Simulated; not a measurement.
# CrN: the cost of one run

Method: DFT LDA+U (U_eff = 5 eV on Cr d, around-mean-field double counting), plane waves, PAW.

### 1 The structure to begin with

It takes space group Fm-3m (No. 225, cubic). The conventional cell has a = 4.144 Å, b = 4.144 Å, c = 4.144 Å, α = 90.00°, β = 90.00°, γ = 90.00°. Cr (site symmetry m-3m) is surrounded by 6 N at 2.07 Å. N (site symmetry m-3m) is surrounded by 6 Cr at 2.07 Å.

Structure file:

```xyz
2
Lattice="0.0000 2.0720 2.0720 2.0720 0.0000 2.0720 2.0720 2.0720 0.0000" Properties=species:S:1:pos:R:3 pbc="T T T"
Cr    0.0000    0.0000    0.0000
N     2.0720    2.0720    2.0720
```

Magnetic order typed: ferromagnetic.

An earlier series on this cell reached its lowest free state from «random orbitals: drawn by pairs, first filling», perhaps among other starts.

### 2 From atoms, default search

File input.yaml:

```yaml
crystal:
  lattice:
    - [0.0, 2.07200177, 2.07200177]
    - [2.07200177, 0.0, 2.07200177]
    - [2.07200177, 2.07200177, 0.0]
  atoms:
    - { symbol: Cr, position: [0.0, 0.0, 0.0], spin: 3.0 }
    - { symbol: "N", position: [0.5, 0.5, 0.5] }
basis:
  ecutwfc: 420
  ecutrho_ratio: 4
kpoints:
  mp_grid: { grid: [8, 8, 8] }
hamiltonian:
  xc: lda
  hubbard: { sites: [{ site: 0, l: d, u_eff: 5.0 }], double_counting: amf }
scf:
  occupations: { method: gaussian, width: 0.05 }
output:
  forces: true
  stress: true
  eigenvalues: true
  populations: true
  hubbard: { sites: [{ site: 0, l: d }] }
  write_density: true
  write_potential: true
  elf: true
  volumetric_format: npy
magnetization:
  spin_polarized: true
```

Command:

```console
$ dft run input.yaml --threads 2 --pin off --max-ram 3072MiB --backend cpu --events-out ev --progress --plain --runs-dir out
```

What time and memory should one allow on 2 threads of Arm Neoverse V2, shared host?

About 2.7 s, with a peak of 0.33 GiB.
